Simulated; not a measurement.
# InP (F-43m): a series of runs

One crystal, InP, is run at these levels: RPBE, revPBE; tasks: band structure, single point, equation of state.

Program: an electronic-structure code. These are calculated values, not measurements. Logs are shortened: lines on timing, memory, paths and dates and some standing lists are left out, and cuts for length are marked.

**Experimental background.**

From a printed reference work, data compilation, for a bulk crystal of InP at 1.6 K: band gap 1.4236 eV (direct).

The results are compared with them further down.

**1. The crystal as given**

The structure is cubic, space group F-43m (No. 216). The conventional cell has a = 5.861 Å, b = 5.861 Å, c = 5.861 Å, α = 90.00°, β = 90.00°, γ = 90.00°. In (site symmetry -43m) is surrounded by 4 P at 2.54 Å. P (site symmetry -43m) is surrounded by 4 In at 2.54 Å.

**2. Band structure, RPBE**

input.yaml

```yaml
crystal:
  lattice:
    - [0.0, 2.9305, 2.9305]
    - [2.9305, 0.0, 2.9305]
    - [2.9305, 2.9305, 0.0]
  atoms:
    - { symbol: In, position: [0.0, 0.0, 0.0] }
    - { symbol: P, position: [0.75, 0.75, 0.75] }
hamiltonian:
  xc: rpbe
  pseudopotentials: { kind: paw }
kpoints:
  mp_grid: { grid: [8, 8, 8] }
  band_path:
    path:
      - [[0.0, 0.0, 0.0], [0.5, 0.0, 0.5], [0.5, 0.25, 0.75], [0.375, 0.375, 0.75], [0.0, 0.0, 0.0], [0.5, 0.5, 0.5], [0.625, 0.25, 0.625], [0.5, 0.25, 0.75], [0.5, 0.5, 0.5], [0.375, 0.375, 0.75]]
      - [[0.625, 0.25, 0.625], [0.5, 0.0, 0.5]]
    npoints: 14
scf:
  occupations: { method: fermi_dirac, width: 0.05 }
  n_extra_bands: 6
output:
  forces: true
  stress: true
  eigenvalues: true
  fatbands: false
```

Potentials or basis: built-in PAW.

Started as:

```sh
dft run input.yaml --threads 2 --pin off --max-ram 5120MiB --backend cpu --events-out ev --progress --plain --runs-dir out
```

What it wrote:

```text
Warning: RAYON_NUM_THREADS=2 ignored (pool sized by the plan → 2); use --threads N
scf.n_extra_bands = 6 over 9 filled bands (N_el = 18.0): the run solves 15 bands
Engine: dft, aarch64-unknown-linux-gnu
Pseudopotentials: kind: paw
Pseudopotential: In, paw, valence charge 13, recommended cutoff 420 eV (normal), In.paw
Pseudopotential: P, paw, valence charge 5, recommended cutoff 420 eV (normal), P.paw
Functional definition: RPBE
  parameter kappa = 0.804
  parameter beta = 0.06672455060314922
  exchange = rpbe_x(kappa = kappa, mu = beta*pi^2/3)
  correlation = pbe_c(beta = beta)
Crystal: 2 atoms, lattice volume = 50.333 Å³
Basis set: ecut = 420 eV, 941 PW (Γ), exchange–correlation on 60×60×60 points (8 copies of the dense FFT grid, shifted against one another)
Bands: 15, of which v1, the nominal top of the filled ones, is band 9 counted from 1 (8 counted from 0)
Symmetry: 24 space group operations
Space group: F-43m (ITA 216), of the structure as read, at distance tolerance 3.7e-5 Å
k-points: 29 of 512 (time reversal used)
Non-local potential: In, projectors of the file, l = 0: 2, l = 1: 2, l = 2: 2, l = 3: 2
Non-local potential: P, projectors of the file, l = 0: 2, l = 1: 2, l = 2: 2
PAW form: soft (Blöchl's): semilocal exchange-correlation on the pseudo side does not see the compensation charge
PAW frozen core: In, regenerated for the run's functional, and the local potential with it (the file was generated under x = pbe(κ = 0.804, μ = 0.2195149727645171), c = pbe(β = 0.06672455060314922))
PAW frozen core: P, regenerated for the run's functional, and the local potential with it (the file was generated under x = pbe(κ = 0.804, μ = 0.2195149727645171), c = pbe(β = 0.06672455060314922))
PAW one-centre angular grid: In, 590 points (default); XC on 64 Gauss nodes
PAW one-centre angular grid: P, 110 points (default); XC on 64 Gauss nodes
Initial density: superposition of atomic densities (neutral atoms: chi_scale 0, normalization atom), corrected by the library's trained network
Initial wavefunctions: pseudopotential atomic-orbital guess
Functional: x = rpbe, c = pbe(β = 0.06672455060314922)
SCF iter   1: F=—  HF=-6365.656364 eV  |F-HF|=—  |Δ(HF+E_count)|=         —  Δρ=3.59e-3  dr2=5.01e-3  ethr=1.77e-3  ⟨swp⟩=6.3  Hψ=2784  notcnv=0
preconditioner: auto → none  [insulator: Δε(μ)=0.843 eV  Ē_g=16.384 eV  σ=0.050 eV  W_gap=1.00  n_scr=14 (ndim 8)  ℏωp=22.2 eV  f_vac=0.021  D(μ)=0.00/eV (n_scr^D=0)  ε∞_Penn≈2.8]
SCF iter   2: F=—  HF=-6365.654654 eV  |F-HF|=—  |Δ(HF+E_count)|=   1.71e-3  Δρ=1.34e-3  dr2=1.15e-3  ethr=2.78e-5  ⟨swp⟩=2.0  Hψ=1056  notcnv=0  defer=39
SCF iter   3: F=—  HF=-6365.654262 eV  |F-HF|=—  |Δ(HF+E_count)|=   3.92e-4  Δρ=5.03e-4  dr2=1.04e-4  ethr=6.37e-6  ⟨swp⟩=2.3  Hψ=648  notcnv=0  defer=39
SCF iter   4: F=—  HF=-6365.654284 eV  |F-HF|=—  |Δ(HF+E_count)|=   2.24e-5  Δρ=2.50e-4  dr2=2.39e-5  ethr=5.78e-7  ⟨swp⟩=2.0  Hψ=653  notcnv=0  defer=39
SCF iter   5: F=—  HF=-6365.654276 eV  |F-HF|=—  |Δ(HF+E_count)|=   7.94e-6  Δρ=1.08e-4  dr2=4.69e-6  ethr=1.33e-7  ⟨swp⟩=3.0  Hψ=654  notcnv=0  defer=39
SCF iter   6: F=-6365.654275 eV  HF=-6365.654275 eV  |F-HF|=3.30e-8  |Δ(HF+E_count)|=   1.28e-6  Δρ=1.37e-5  dr2=8.03e-8  ethr=5.56e-10  ⟨swp⟩=9.1  Hψ=2657  notcnv=0
SCF 1 converged in 6 iterations: F = -6365.654275 eV  dr2 = 8.03e-8
NSCF: frozen V_eff on 142 k-points
SCF converged after 6 iterations
Free energy (F): -6365.654275 eV
Harris-Foulkes:  -6365.654275 eV  (|F-HF|=3.30e-8)
Internal energy: -6365.654273 eV  (E = F + TS)
E sigma→0 (E₀):  -6365.654274 eV
Entropy (-TS):   -0.000001 eV (-0.001 meV/atom)
Fermi energy:    7.554024 eV
--- Per-component energies (eV) ---
  E_band       = -50.246003
  E_kinetic    = 313.739975
  E_local      = -1397.944276  (includes V_loc(G=0)·N_el)
  E_nonlocal   = 400.672536
  E_hartree    = 552.484962
  E_xc         = -277.235203
  E_vxc        = -159.492401  (∫ρ·V_xc dr)
  E_paw        = -4736.700816  (= ΣΔE_a)
  E_vpaw       = -312.181962  (= ΣTr[D̂ρ^β])
  E_aug_tail   = 0.000030  (compensation charges beyond the density's cutoff)
  E_ewald      = -1220.708286
  E_core_change = 0.036806  (= ΣΔE_core)
  E_smearing   = -0.000001  (= −TS)
  E_closure    = -0.000000  (closes the sum)
  Σ components = -6365.654275   (vs F -6365.654275, Δ=0.00e0)
--- Forces (eV/Å), atoms counted from 1 ---
  atom   1  In    -0.00000000     0.00000000     0.00000000
  atom   2  P      0.00000000     0.00000000    -0.00000000
  max |Σ_I F_I| component: 1.11e-16 eV/Å
--- Stress (GPa, compression-positive) ---
        5.166044      -0.000000      -0.000000
       -0.000000       5.166044       0.000000
       -0.000000       0.000000       5.166044
  P = ⅓ Tr σ = 5.1660 GPa (51.660 kbar)
--- Band table (eV; the first three rows and the last of 29) ---
  k-point 0: bands = ["-7.1088", "-7.1088", "-7.1088", "-6.9577", "-6.9577", "-4.3883", "7.0969", "7.0969", "7.0969", "7.9483", "11.2403", "11.2403", "11.2403", "15.9106", "16.5054"]
  k-point 1: bands = ["-7.1275", "-7.1014", "-7.1014", "-6.9576", "-6.9576", "-4.2106", "5.5996", "6.9130", "6.9130", "8.8541", "11.4166", "11.5155", "11.5155", "15.9137", "15.9137"]
  k-point 2: bands = ["-7.1702", "-7.0856", "-7.0856", "-6.9550", "-6.9550", "-3.7146", "3.7020", "6.5448", "6.5448", "8.9980", "11.9377", "11.9377", "12.5260", "15.7049", "15.7049"]
  k-point 28: bands = ["-7.2594", "-7.0485", "-7.0133", "-6.9776", "-6.9427", "-1.9485", "1.5461", "4.1796", "4.2254", "11.4816", "11.5210", "12.7575", "13.4181", "17.4015", "18.3560"]
```

It took 3.4 s on 2 threads of Arm Neoverse V2, shared host; peak memory 0.31 GiB.

What came out:

```yaml
Free_energy: -6365.6543 eV
Pressure: 5.2 GPa
Band_gap_on_the_k_mesh: 0.85 eV, direct
Band_gap_along_the_path: 0.85 eV, direct
```

Levels at the corners of the path, in eV from the valence-band top:
```tsv
point	band 7	band 8	band 9	band 10	band 11	band 12
Γ	0.00	0.00	0.00	0.85	4.14	4.14
X	-5.70	-2.30	-2.30	1.89	2.36	9.36
W	-5.55	-2.92	-2.87	4.38	4.42	5.66
K	-5.56	-3.26	-1.92	2.47	4.46	7.55
Γ	0.00	0.00	0.00	0.85	4.14	4.14
L	-5.68	-0.96	-0.96	1.61	4.86	4.86
U	-5.56	-3.26	-1.92	2.47	4.46	7.55
W	-5.55	-2.92	-2.87	4.38	4.42	5.66
L	-5.68	-0.96	-0.96	1.61	4.86	4.86
K	-5.56	-3.26	-1.92	2.47	4.46	7.55
U	-5.56	-3.26	-1.92	2.47	4.46	7.55
X	-5.70	-2.30	-2.30	1.89	2.36	9.36
```

Caveat: spin-orbit coupling is left out, which moves the levels of the heavy elements; the PAW data sets come from PBE, with cores solved anew for the run's functional, which leaves a small shift of forces and pressure.

**3. Single point, revPBE, 23.66 Å³/atom (volume scaled by 0.94)**

input.yaml

```yaml
crystal:
  lattice:
    - [0.0, 2.8706770916, 2.8706770916]
    - [2.8706770916, 0.0, 2.8706770916]
    - [2.8706770916, 2.8706770916, 0.0]
  atoms:
    - { symbol: In, position: [0.0, 0.0, 0.0] }
    - { symbol: P, position: [0.75, 0.75, 0.75] }
hamiltonian:
  xc: revpbe
  pseudopotentials: { kind: paw }
kpoints:
  mp_grid: { grid: [8, 8, 8] }
scf:
  occupations: { method: fermi_dirac, width: 0.05 }
output:
  forces: true
  stress: true
  eigenvalues: true
```

Potentials or basis: built-in PAW.

Started as:

```sh
dft run input.yaml --threads 2 --pin off --max-ram 5120MiB --backend cpu --events-out ev --progress --plain --runs-dir out
```

Run time: 1.4 s. Hardware: 2 threads of Arm Neoverse V2, shared host; peak memory 0.31 GiB.

Results (log left out):

- Free energy: -6362.1732 eV
- Pressure: 10.1 GPa
- Band gap on the k mesh: 1.15 eV, direct

Caveat: spin-orbit coupling is left out, which moves the levels of the heavy elements; the PAW data sets come from PBE, with cores solved anew for the run's functional, which leaves a small shift of forces and pressure.

**4. Single point, revPBE, 24.16 Å³/atom (volume scaled by 0.96)**

Edit input.yaml of step 3 so:

```diff
@@ -2,5 +2,5 @@
   lattice:
-    - [0.0, 2.8706770916, 2.8706770916]
-    - [2.8706770916, 0.0, 2.8706770916]
-    - [2.8706770916, 2.8706770916, 0.0]
+    - [0.0, 2.8908937935, 2.8908937935]
+    - [2.8908937935, 0.0, 2.8908937935]
+    - [2.8908937935, 2.8908937935, 0.0]
   atoms:
@@ -19 +19,5 @@
   eigenvalues: true
+  write_density: true
+  write_potential: true
+  elf: true
+  volumetric_format: npy
```

Started as:

```sh
dft run input.yaml --threads 2 --pin off --max-ram 5120MiB --backend cpu --events-out ev --progress --plain --runs-dir out
```

It took 1.5 s on 2 threads of Arm Neoverse V2, shared host; peak memory 0.31 GiB.

The run converged. Its results:

```yaml
Free_energy: -6362.2302 eV
Pressure: 8.1 GPa
Band_gap_on_the_k_mesh: 1.04 eV, direct
```

Caveat: spin-orbit coupling is left out, which moves the levels of the heavy elements; the PAW data sets come from PBE, with cores solved anew for the run's functional, which leaves a small shift of forces and pressure.

**5. Single point, revPBE, 24.66 Å³/atom (volume scaled by 0.98)**

Edit input.yaml of step 4 so:

```diff
@@ -2,5 +2,5 @@
   lattice:
-    - [0.0, 2.8908937935, 2.8908937935]
-    - [2.8908937935, 0.0, 2.8908937935]
-    - [2.8908937935, 2.8908937935, 0.0]
+    - [0.0, 2.9108316221, 2.9108316221]
+    - [2.9108316221, 0.0, 2.9108316221]
+    - [2.9108316221, 2.9108316221, 0.0]
   atoms:
```

Started as:

```sh
dft run input.yaml --threads 2 --pin off --max-ram 5120MiB --backend cpu --events-out ev --progress --plain --runs-dir out
```

Wall time 1.6 s (2 threads of Arm Neoverse V2, shared host); peak memory 0.31 GiB.

It converged, with:

```
Free energy            : -6362.2752 eV
Pressure               : 6.3 GPa
Band gap on the k mesh : 0.93 eV, direct
```

Caveat: spin-orbit coupling is left out, which moves the levels of the heavy elements; the PAW data sets come from PBE, with cores solved anew for the run's functional, which leaves a small shift of forces and pressure.

**6. Single point, revPBE, 25.17 Å³/atom**

Edit input.yaml of step 5 so:

```diff
@@ -2,5 +2,5 @@
   lattice:
-    - [0.0, 2.9108316221, 2.9108316221]
-    - [2.9108316221, 0.0, 2.9108316221]
-    - [2.9108316221, 2.9108316221, 0.0]
+    - [0.0, 2.9305, 2.9305]
+    - [2.9305, 0.0, 2.9305]
+    - [2.9305, 2.9305, 0.0]
   atoms:
```

Potentials or basis: built-in PAW.

Started as:

```sh
dft run input.yaml --threads 2 --pin off --max-ram 5120MiB --backend cpu --events-out ev --progress --plain --runs-dir out
```

It took 1.5 s on 2 threads of Arm Neoverse V2, shared host; peak memory 0.32 GiB.

Results (log left out):

```
Free energy            : -6362.3095 eV
Pressure               : 4.7 GPa
Band gap on the k mesh : 0.82 eV, direct
```

Caveat: spin-orbit coupling is left out, which moves the levels of the heavy elements; the PAW data sets come from PBE, with cores solved anew for the run's functional, which leaves a small shift of forces and pressure.

**7. Single point, revPBE, 25.67 Å³/atom (volume scaled by 1.02)**

Edit input.yaml of step 6 so:

```diff
@@ -2,5 +2,5 @@
   lattice:
-    - [0.0, 2.9305, 2.9305]
-    - [2.9305, 0.0, 2.9305]
-    - [2.9305, 2.9305, 0.0]
+    - [0.0, 2.9499078504, 2.9499078504]
+    - [2.9499078504, 0.0, 2.9499078504]
+    - [2.9499078504, 2.9499078504, 0.0]
   atoms:
```

Started as:

```sh
dft run input.yaml --threads 2 --pin off --max-ram 5120MiB --backend cpu --events-out ev --progress --plain --runs-dir out
```

Run time: 1.6 s. Hardware: 2 threads of Arm Neoverse V2, shared host; peak memory 0.32 GiB.

Results (log left out):

```
Free energy            : -6362.3342 eV
Pressure               : 3.2 GPa
Band gap on the k mesh : 0.71 eV, direct
```

Caveat: spin-orbit coupling is left out, which moves the levels of the heavy elements; the PAW data sets come from PBE, with cores solved anew for the run's functional, which leaves a small shift of forces and pressure.

**8. Single point, revPBE, 26.17 Å³/atom (volume scaled by 1.04)**

input.yaml

```yaml
crystal:
  lattice:
    - [0.0, 2.9690636329, 2.9690636329]
    - [2.9690636329, 0.0, 2.9690636329]
    - [2.9690636329, 2.9690636329, 0.0]
  atoms:
    - { symbol: In, position: [0.0, 0.0, 0.0] }
    - { symbol: P, position: [0.75, 0.75, 0.75] }
hamiltonian:
  xc: revpbe
  pseudopotentials: { kind: paw }
kpoints:
  mp_grid: { grid: [8, 8, 8] }
scf:
  occupations: { method: fermi_dirac, width: 0.05 }
output:
  forces: true
  stress: true
  eigenvalues: true
```

Started as:

```sh
dft run input.yaml --threads 2 --pin off --max-ram 5120MiB --backend cpu --events-out ev --progress --plain --runs-dir out
```

It took 1.2 s on 2 threads of Arm Neoverse V2, shared host; peak memory 0.31 GiB.

The run converged. Its results:

| Item | Value |
| --- | --- |
| Free energy | -6362.3501 eV |
| Pressure | 1.9 GPa |
| Band gap on the k mesh | 0.60 eV, direct |

Caveat: spin-orbit coupling is left out, which moves the levels of the heavy elements; the PAW data sets come from PBE, with cores solved anew for the run's functional, which leaves a small shift of forces and pressure.

**9. Single point, revPBE, 26.68 Å³/atom (volume scaled by 1.06)**

Edit input.yaml of step 8 so:

```diff
@@ -2,5 +2,5 @@
   lattice:
-    - [0.0, 2.9690636329, 2.9690636329]
-    - [2.9690636329, 0.0, 2.9690636329]
-    - [2.9690636329, 2.9690636329, 0.0]
+    - [0.0, 2.9879753761, 2.9879753761]
+    - [2.9879753761, 0.0, 2.9879753761]
+    - [2.9879753761, 2.9879753761, 0.0]
   atoms:
```

Potentials or basis: built-in PAW.

Started as:

```sh
dft run input.yaml --threads 2 --pin off --max-ram 5120MiB --backend cpu --events-out ev --progress --plain --runs-dir out
```

Run time: 1.2 s. Hardware: 2 threads of Arm Neoverse V2, shared host; peak memory 0.31 GiB.

It converged, with:

```
Free energy            : -6362.3583 eV
Pressure               : 0.7 GPa
Band gap on the k mesh : 0.50 eV, direct
```

Caveat: spin-orbit coupling is left out, which moves the levels of the heavy elements; the PAW data sets come from PBE, with cores solved anew for the run's functional, which leaves a small shift of forces and pressure.

**10. Equation of state, revPBE**

Potentials or basis: built-in PAW.

This step only gathers the single runs of the series.

Results:

```
Equilibrium volume : 27.01 Å³/atom (rough: see the caveat)
Bulk modulus       : 56 GPa (rough)
```

Energy against volume, from the lowest point:
| volume (Å³/atom) | energy (meV/atom) |
| --- | --- |
| 23.657 | 92.57 |
| 24.160 | 64.06 |
| 24.663 | 41.54 |
| 25.167 | 24.38 |
| 25.670 | 12.06 |
| 26.173 | 4.07 |
| 26.677 | 0.00 |

Caveat: the potentials were made for another functional, which shifts forces and pressure; the minimum lies near or beyond the end of the volumes run.

**11. How close it comes**

Step 2. Measured gap of InP: 1.4236 eV (direct; 1.6 K; a printed reference work, data compilation). This calculation gives 0.85 eV (-0.57 eV). Spin-orbit coupling on In is left out. The value is that of RPBE, without temperature or zero-point motion. Semilocal functionals fall short of measured gaps as a rule.
